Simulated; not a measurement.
Molecular dynamics on a 2×2×1 supercell (12 atoms) of PbI2 (P-3m1), relaxed with r2SCAN+rVV10. Forces come from r2SCAN in a plane-wave code: a Langevin thermostat at fixed volume, 1700 K, steps of 1.5 fs. Computed, non-magnetic; the trajectory is short and the cell small, so nothing here is a converged average.

```yaml
crystal:
  lattice:
    - [9.1314521046, 1.0e-10, 0.0]
    - [-4.5657260523, 7.908069496, 0.0]
    - [0.0, 0.0, 7.0410821077]
  atoms:
    - { symbol: Pb, position: [0.0, 0.0, 0.0] }
    - { symbol: I, position: [0.1666666667, 0.3333333333, 0.2667794128] }
    - { symbol: I, position: [0.3333333333, 0.1666666667, 0.7332205872] }
    - { symbol: Pb, position: [0.0, 0.5, 0.0] }
    - { symbol: I, position: [0.1666666667, 0.8333333333, 0.2667794128] }
    - { symbol: I, position: [0.3333333333, 0.6666666667, 0.7332205872] }
    - { symbol: Pb, position: [0.5, 0.0, 0.0] }
    - { symbol: I, position: [0.6666666667, 0.3333333333, 0.2667794128] }
    - { symbol: I, position: [0.8333333333, 0.1666666667, 0.7332205872] }
    - { symbol: Pb, position: [0.5, 0.5, 0.0] }
    - { symbol: I, position: [0.6666666667, 0.8333333333, 0.2667794128] }
    - { symbol: I, position: [0.8333333333, 0.6666666667, 0.7332205872] }
kpoints:
  mp_grid: { grid: [3, 3, 2] }
hamiltonian:
  xc: r2scan
scf:
  occupations: { method: fermi_dirac, width: 0.146 }
md:
  ensemble: nvt_langevin
  temperature: 1700
  timestep: 1.5
  n_steps: 40
  initial_velocities: maxwell_boltzmann
  seed: 2758
```

Run as `dft run input.yaml --threads 4 --pin off --max-ram 3686MiB --backend cpu --events-out ev --progress --plain --runs-dir out`. It ended after 7.6 min on 4 threads of Arm Neoverse V2, on a shared host, load about 0.9 per core; peak host memory 3 GiB.

```tsv
step	t (fs)	T (K)	free energy F from step 0 (meV/atom)	kinetic energy (meV/atom)	largest force (eV/Å)
0	0	1558	0.0	201.4	0.01
1	1.5	1531	0.1	197.9	0.04
2	3	1563	0.4	202.1	0.06
3	4.5	1653	0.8	213.7	0.09
4	6	1590	1.3	205.5	0.12
5	7.5	1517	2.1	196.1	0.16
6	9	1468	2.9	189.8	0.19
7	10.5	1343	3.9	173.6	0.23
8	12	1505	5.0	194.6	0.27
9	13.5	1572	6.3	203.2	0.31
10	15	1568	7.7	202.7	0.35
11	16.5	1447	9.2	187.0	0.38
12	18	1364	10.8	176.4	0.42
13	19.5	1339	12.5	173.1	0.45
14	21	1311	14.2	169.5	0.49
15	22.5	1195	15.9	154.5	0.53
```

The temperature goes from 1558 K to 1195 K in 22.5 fs. By the last step the atoms have moved 0.11 Å in the root mean square, the drift of the whole cell taken out, 0.16 Å at most. The job's limit cut the run after 15 of 40 steps.

Positions (Å) and forces (eV/Å) at step 15:
```
Pb   0.005  -0.063   0.086    -0.166  -0.031  -0.328
I    0.044   2.667   1.768    -0.122  -0.255   0.444
I    2.263   1.423   5.133    -0.025  -0.242   0.138
Pb  -2.279   4.015   0.099    -0.235  -0.220  -0.318
I   -2.274   6.590   1.890    -0.028   0.073   0.186
I    0.003   5.232   5.063    -0.081   0.122   0.232
Pb   4.591  -0.043  -0.058     0.003   0.157   0.066
I    4.537   2.737   1.942     0.031  -0.212  -0.296
I    6.765   1.273   5.198     0.249   0.118   0.082
Pb   2.236   3.930  -0.031     0.312   0.217  -0.034
I    2.269   6.688   1.983    -0.006  -0.069  -0.287
I    4.572   5.120   5.159     0.068   0.345   0.114
```
